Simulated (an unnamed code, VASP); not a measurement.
**Al2Ru: VASP beside the unnamed code**

```
CELL_PARAMETERS angstrom
0.05292 3.99733 4.29016
2.41165 0.02287 4.29773
2.36293 3.97693 0.04688
ATOMIC_POSITIONS crystal
Al 0.08903 0.42592 0.08601
Al 0.44783 0.06240 0.37025
Al 0.18956 0.81713 0.15464
Al 0.77819 0.16980 0.89295
Ru 0.74018 0.74651 0.76424
Ru 0.50986 0.47072 0.48322
```

Change from the starting cell: kmesh displaced: [4, 4, 4] Gamma-centred.

Alike in both runs: task single point; functional PBEsol; k mesh 4 × 4 × 4; occupations gaussian, width 0.01 eV; no spin polarisation.

```csv
,VASP,unnamed code
version,VASP 6.6.1,unnamed code
potentials or method,"VASP PAW PBE potentials, release 64 (Al, Ru_pv)","scalar-relativistic, plane waves, PAW"
plane-wave cutoff (eV),520,420
valence electrons in the cell,40,44
```

|  | VASP | unnamed code | unnamed code less VASP |
| --- | --- | --- | --- |
| gap on the k mesh at the Fermi level (eV) | 0.09 | 0.09 | 0.000 |
| least direct gap on the mesh (eV) | 0.90 | 0.91 | +0.003 |
| pressure (GPa) | 11.0 | 10.8 | -0.15 |
| largest component of the traceless stress (GPa) | 10.50 | 10.43 | -0.068 |
| rms of the force components (eV/Å) | 2.236 | 2.225 | -0.0110 |

Atom by atom the forces differ by 0.011 eV/Å (rms over components). With one functional, cell and mesh, what is left measures potentials, basis and numerics. The two sets of potentials don't hold the same shells in valence.

Caveats: the k mesh is coarse (spacing up to 0.43 Å⁻¹), so the values aren't converged; the PAW data sets were made with another functional, which shifts forces and pressure a little (VASP).

Cost of the runs:

- unnamed code: 15 s of wall time on 1 thread of an Intel Xeon at 2.5 GHz (Skylake/Cascade Lake), started by `dft run input.yaml --threads 1 --pin off --max-ram 2560MiB --backend cpu --events-out ev --progress --plain --runs-dir out`.

Each time is that of a single run on a shared host, so it is rough. A run may also have computed things that aren't shown. The unnamed code was a development build.
